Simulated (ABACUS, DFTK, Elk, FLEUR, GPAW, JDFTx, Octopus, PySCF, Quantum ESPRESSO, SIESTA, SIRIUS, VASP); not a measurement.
BAs: 12 runs at one level of theory

```xyz
2
Lattice="0.0000 2.3885 2.3885 2.3885 0.0000 2.3885 2.3885 2.3885 0.0000" Properties=species:S:1:pos:R:3 pbc="T T T"
As    3.5827    3.5827    3.5827
B     0.0000    0.0000    0.0000
```

Alike in all runs: functional PBEsol; k mesh 10 × 10 × 10; occupations fermi-dirac, width 0.05 eV; no spin polarisation; no spin-orbit coupling. Pressure is positive in compression and, in plane waves, holds the error of the finite cutoff.

```json
{"program and potentials": "SIESTA, files PseudoDojo sr-pbesol-0.4.1-standard, DZP (energy shift 0.003 Ry; two zetas on semicore shells)", "plane-wave cutoff (eV)": "-", "notes": "atomic basis; 9 valence electrons an atom on average", "band gap (eV)": "1.24", "pressure (GPa)": "1.48"}
{"program and potentials": "DFTK, PseudoDojo SR PBEsol 0.4.1 standard (PBEsol)", "plane-wave cutoff (eV)": "1143", "notes": "9 valence electrons an atom on average", "band gap (eV)": "1.10", "pressure (GPa)": "-0.71"}
{"program and potentials": "PySCF, DZVP-MOLOPT-SR/GTH-PBE (potentials made for PBE)", "plane-wave cutoff (eV)": "-", "notes": "atomic basis; potentials made for PBE; 4 valence electrons an atom on average", "band gap (eV)": "1.09", "pressure (GPa)": "-"}
{"program and potentials": "Elk, all-electron APW+lo, large basis", "plane-wave cutoff (eV)": "-", "notes": "-", "band gap (eV)": "1.09", "pressure (GPa)": "-"}
{"program and potentials": "ABACUS, PseudoDojo NC SR 0.4.1 PBEsol standard, plane waves", "plane-wave cutoff (eV)": "1143", "notes": "9 valence electrons an atom on average", "band gap (eV)": "1.10", "pressure (GPa)": "-0.74"}
{"program and potentials": "JDFTx, PseudoDojo-SR-PBEsol-0.4.1-standard with smoothed tails", "plane-wave cutoff (eV)": "1143", "notes": "9 valence electrons an atom on average", "band gap (eV)": "1.10", "pressure (GPa)": "-0.72"}
{"program and potentials": "SIRIUS, all-electron FP-LAPW, apw+lo standard", "plane-wave cutoff (eV)": "-", "notes": "-", "band gap (eV)": "1.09", "pressure (GPa)": "-"}
{"program and potentials": "VASP, PBE PAW files As, B, 520 eV", "plane-wave cutoff (eV)": "520", "notes": "potentials made for PBE; 4 valence electrons an atom on average", "band gap (eV)": "1.08", "pressure (GPa)": "0.06"}
{"program and potentials": "Quantum ESPRESSO, GBRV 1.5 PBEsol", "plane-wave cutoff (eV)": "612", "notes": "4 valence electrons an atom on average", "band gap (eV)": "1.08", "pressure (GPa)": "0.30"}
{"program and potentials": "GPAW, PAW data sets generated for this functional", "plane-wave cutoff (eV)": "800", "notes": "4 valence electrons an atom on average", "band gap (eV)": "1.08", "pressure (GPa)": "-0.28"}
{"program and potentials": "FLEUR, all-electron, FLAPW", "plane-wave cutoff (eV)": "-", "notes": "-", "band gap (eV)": "1.09", "pressure (GPa)": "-"}
{"program and potentials": "Octopus, pseudodojo_pbesol (PseudoDojo 0.4, PBEsol)", "plane-wave cutoff (eV)": "-", "notes": "9 valence electrons an atom on average", "band gap (eV)": "1.10", "pressure (GPa)": "-"}
```

The band gap spans 1.08 (VASP, PBE PAW files As, B, 520 eV) to 1.24 eV (SIESTA, files PseudoDojo sr-pbesol-0.4.1-standard, DZP (energy shift 0.003 Ry; two zetas on semicore shells)), with all-electron results at 1.09. The pressure spans -0.74 (ABACUS, PseudoDojo NC SR 0.4.1 PBEsol standard, plane waves) to 1.48 GPa (SIESTA, files PseudoDojo sr-pbesol-0.4.1-standard, DZP (energy shift 0.003 Ry; two zetas on semicore shells)). Spin-orbit coupling, left out here, moves the band edges of heavy atoms. The gap is indirect and read on the mesh alone. Rows in atomic bases carry the error of their basis and grid, which can be large.

The functional is the same throughout but for its coding, so the spread measures potentials, basis and numerics; runs on potential files found faulty are left out.

Time and hardware (inputs of 2 atoms), wall time: PySCF, 4.6 min on 4 threads. Time covers all that its run computed. The hosts were shared, so the times are rough. Quantum ESPRESSO was version 7.5.
